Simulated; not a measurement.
Field gradients of Si3N4 from run to run

Cell of run 1: a COD entry.

Space group P31c (No. 159); a = 7.7853, c = 5.6431 Å, γ = 120.00°.

| site | Wyckoff | site symmetry | x | y | z |
| --- | --- | --- | --- | --- | --- |
| Si1 | 6c | 1 | 0.0806 | 0.5005 | 0.6775 |
| Si7 | 6c | 1 | 0.2386 | 0.1547 | 0.4642 |
| N13 | 2a | 3.. | 0.0000 | 0.0000 | 0.5000 |
| N15 | 2b | 3.. | 0.3333 | 0.6667 | 0.6331 |
| N17 | 6c | 1 | 0.6531 | 0.6110 | 0.4570 |
| N23 | 6c | 1 | 0.3184 | 0.3088 | 0.7275 |

One atom of each set is listed.

Relaxed positions (PBE, cell held):

Si1 (0.0824, 0.5120, 0.6830)
Si7 (0.2535, 0.1675, 0.4755)
N13 (0.0000, 0.0000, 0.4764)
N15 (0.3333, 0.6667, 0.6260)
N17 (0.6557, 0.6101, 0.4559)
N23 (0.3154, 0.3187, 0.7221)

All runs are DFT with the program (plane waves and PAW, scalar-relativistic unless spin–orbit coupling is named, Γ-centred meshes, Fermi–Dirac smearing where given) in this cell.

Run 1: PBE, atoms as given; 420 eV, 4×4×5 k-points, smearing 0.02 eV.
Run 2: PBE, atoms relaxed; 420 eV, 4×4×5 k-points, smearing 0.02 eV.
Run 3: r2SCAN, at the relaxed atoms; 500 eV, 4×4×5 k-points, smearing 0.02 eV.

```json
{"run": "1", "Si1 V_zz (η)": "4.94 (0.74)", "Si7 V_zz (η)": "-2.77 (0.59)", "N13 V_zz (η)": "-3.63 (0.00)", "N15 V_zz (η)": "-4.79 (0.00)", "N23 V_zz (η)": "-4.39 (0.30)"}
{"run": "2", "Si1 V_zz (η)": "?", "Si7 V_zz (η)": "?", "N13 V_zz (η)": "?", "N15 V_zz (η)": "?", "N23 V_zz (η)": "?"}
{"run": "3", "Si1 V_zz (η)": "-1.57 (0.97)", "Si7 V_zz (η)": "0.88 (0.76)", "N13 V_zz (η)": "-5.69 (0.00)", "N15 V_zz (η)": "-3.82 (0.00)", "N23 V_zz (η)": "-4.52 (0.11)"}
```

V_zz in 10²¹ V/m²; 5 of the 6 sets of like atoms are followed.

Problem. Estimate the row of run 2.

Solution. Si1: -1.55 (0.97); Si7: 0.87 (0.72); N13: -5.58 (0.00); N15: -3.88 (0.00); N23: -4.48 (0.11). It lies nearest to run 3, from whose tensors on these sites it differs by 0.11 at most (largest principal value of the difference, on N13). Taken one at a time, the positions of the atoms (as given or relaxed) move the tensors on these sites by up to 3.48 (largest principal value of the change, on Si1), the functional (r2SCAN with its higher cutoff) by 0.11 (N13). On some sites the largest principal value moves to another axis from run to run, and the sign of V_zz can flip with it. On N23 V_xx and V_yy change places between runs (or their axes turn by over 50°), so η hides a larger change.

The database positions were far from equilibrium, so the relaxed structure may not be the compound's real one. In run 1 the atoms aren't at the calculated equilibrium (largest force 5.6 eV/Å). Run 1: The database positions are far from the calculated equilibrium, so these values describe the entry as written and may be far from the real compound's.

Cost: 3 timed runs behind this (inputs of 28 atoms) needed 65 s to 3.8 min of wall time each, on one thread of Arm Neoverse V1. Launch command: `dft run input.yaml --threads 1 --pin off --max-ram 2560MiB --backend cpu --events-out ev --progress --plain --runs-dir out`. The hosts were shared, and the program was a development build.
